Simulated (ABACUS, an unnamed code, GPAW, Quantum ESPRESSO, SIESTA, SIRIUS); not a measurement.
## CrBr2: programs and potentials compared

```
Br Cr
1.0
     3.74467   -1.83106    0.00000
     3.74467    1.83106    0.00000
    -0.72685    0.00000    6.46595
Br Cr
2 1
Cartesian
  2.0956 0.0000 4.9579
  4.6669 0.0000 1.5080
  0.0000 0.0000 0.0000
```

The cell is a database's computed one, not the measured one.

Alike in all runs: task single point; functional PBEsol; k mesh 8 × 8 × 4; occupations fermi-dirac, width 0.05 eV; collinear spin, ferromagnetic start; no spin-orbit coupling. Pressure is positive in compression and, in plane waves, holds the error of the finite cutoff.

```csv
program and potentials,plane-wave cutoff (eV),notes,band gap (eV),pressure (GPa),net moment per atom (μB),largest force (eV/Å)
"unnamed code, all-electron LAPW, scalar-relativistic",-,-,0.43,-2.36,1.33,0.396
"SIRIUS, all-electron FP-LAPW, apw+lo standard",-,-,0.42,-,1.33,0.480
"SIESTA, files PseudoDojo sr-pbesol-0.4.1-standard, DZP (energy shift 0.003 Ry; two zetas on semicore shells)",-,atomic basis; 9.33 valence electrons an atom on average,0.36,-2.14,1.33,0.240
"ABACUS, PseudoDojo NC SR 0.4.1 PBEsol standard, plane waves",1293,9.33 valence electrons an atom on average,0.40,-2.29,1.33,0.377
"GPAW, PAW data sets generated for this functional",600,6.67 valence electrons an atom on average,0.36,-2.25,1.33,0.345
"Quantum ESPRESSO, GBRV 1.5 PBEsol",612,9.33 valence electrons an atom on average,0.39,-2.33,1.33,0.382
```

Force on atom 1 (Br), eV/Å:

```tsv
program and potentials	x	y	z
unnamed code, all-electron LAPW, scalar-relativistic	0.114	0.000	0.379
SIRIUS, all-electron FP-LAPW, apw+lo standard	0.182	0.000	0.444
SIESTA, files PseudoDojo sr-pbesol-0.4.1-standard, DZP (energy shift 0.003 Ry; two zetas on semicore shells)	0.033	0.000	0.237
ABACUS, PseudoDojo NC SR 0.4.1 PBEsol standard, plane waves	0.106	0.000	0.362
GPAW, PAW data sets generated for this functional	0.090	0.000	0.333
Quantum ESPRESSO, GBRV 1.5 PBEsol	0.106	0.000	0.367
```

The band gap spans 0.36 (SIESTA, files PseudoDojo sr-pbesol-0.4.1-standard, DZP (energy shift 0.003 Ry; two zetas on semicore shells)) to 0.43 eV (unnamed code, all-electron LAPW, scalar-relativistic), with all-electron results at 0.42 to 0.43. The pressure spans -2.36 (unnamed code, all-electron LAPW, scalar-relativistic) to -2.14 GPa (SIESTA, files PseudoDojo sr-pbesol-0.4.1-standard, DZP (energy shift 0.003 Ry; two zetas on semicore shells)), with all-electron results at -2.36. All agree on the net moment per atom. The state is the one that the start led to, which needn't be the lowest. Spin-orbit coupling, left out here, moves the band edges of heavy atoms. The gap is indirect and read on the mesh alone. Rows in atomic bases carry the error of their basis and grid, which can be large.

The functional is the same throughout but for its coding, so the spread measures potentials, basis and numerics; runs on potential files found faulty are left out.

Wall times with 3 atoms in the input: PBEsol single point in the unnamed code, 32 s on 4 threads. The hosts were shared with other jobs. The unnamed code was a development build. Quantum ESPRESSO was version 7.5.
